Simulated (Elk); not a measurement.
## Compton profiles of TiO$_{2}$ (P4_2/mnm)

```yaml
crystal:
  lattice:
    - [4.59220, 0.00000, 0.00000]
    - [0.00000, 4.59220, 0.00000]
    - [0.00000, 0.00000, 2.95740]
  atoms:
    - { symbol: Ti, position: [0.00000, 0.00000, 0.00000] }
    - { symbol: Ti, position: [0.50000, 0.50000, 0.50000] }
    - { symbol: O, position: [0.30496, 0.30496, 0.00000] }
    - { symbol: O, position: [0.19504, 0.80496, 0.50000] }
    - { symbol: O, position: [0.69504, 0.69504, 0.00000] }
    - { symbol: O, position: [0.80496, 0.19504, 0.50000] }
```

The conventional cell has a = 4.592 Å, b = 4.592 Å, c = 2.957 Å, α = 90.00°, β = 90.00°, γ = 90.00°. Ti (atom 1) has 6 O at 1.95 to 1.98 Å as nearest neighbours. O (atom 3) has 3 Ti at 1.95 to 1.98 Å as nearest neighbours.

Computed, not measured; unless marked otherwise by PBEsol, all-electron APW+lo in Elk 11.2.3 with local patches, scalar-relativistic. k mesh 4×4×8, Fermi-Dirac smearing of 0.027 eV, RKmax 7.5. Cell and positions are as listed in the database, not relaxed.

The momentum density of the 48 electrons in bands (cores left out) is summed up to 8 bohr⁻¹ and integrated over planes: J(p) = ∬ ρ(p) d²p⊥, in electrons a cell per bohr⁻¹, impulse approximation, no correlation correction.

Problem. What are the directional profiles (Cartesian directions)?

Solution. 

| p (bohr⁻¹) | J[x] | J[z] |
| --- | --- | --- |
| 0.00 | 17.714 | 17.951 |
| 0.25 | 17.330 | 17.503 |
| 0.50 | 16.144 | 16.147 |
| 0.75 | 13.987 | 13.915 |
| 1.00 | 10.935 | 11.008 |
| 1.25 | 7.796 | 7.782 |
| 1.50 | 5.331 | 5.330 |
| 1.75 | 3.656 | 3.506 |
| 2.00 | 2.527 | 2.389 |
| 2.25 | 1.777 | 1.769 |
| 2.50 | 1.265 | 1.288 |
| 2.75 | 0.920 | 0.914 |
| 3.00 | 0.679 | 0.661 |
| 3.25 | 0.511 | 0.515 |
| 3.50 | 0.395 | 0.408 |
| 3.75 | 0.312 | 0.314 |
| 4.00 | 0.252 | 0.245 |

Problem. How many electrons have |p| along the first direction under 4 bohr⁻¹, and how large is the anisotropy?

Solution. Twice the area under J[x] is 46.27 (the cutoff trims the planes, and the coarse grid in p adds an error of a per cent or so) of 48; the rest lies at higher momentum, in the tails that orthogonality to the cores and any tightly bound shells give, or beyond the cutoff. Against J[x], the largest difference is J[z] − J[x] near p = 0.00, 0.238, or 1.3 % of J(0).

Keep in mind: this read-out of Elk was held against a second program or published values on a few crystals only.

Timing: the Elk run behind this (6 atoms in its input, one SCF iteration) took 2.3 min on 2 threads of Arm Neoverse V1. Launch command: `OMP_NUM_THREADS=2 elk`. The host was shared with other jobs.
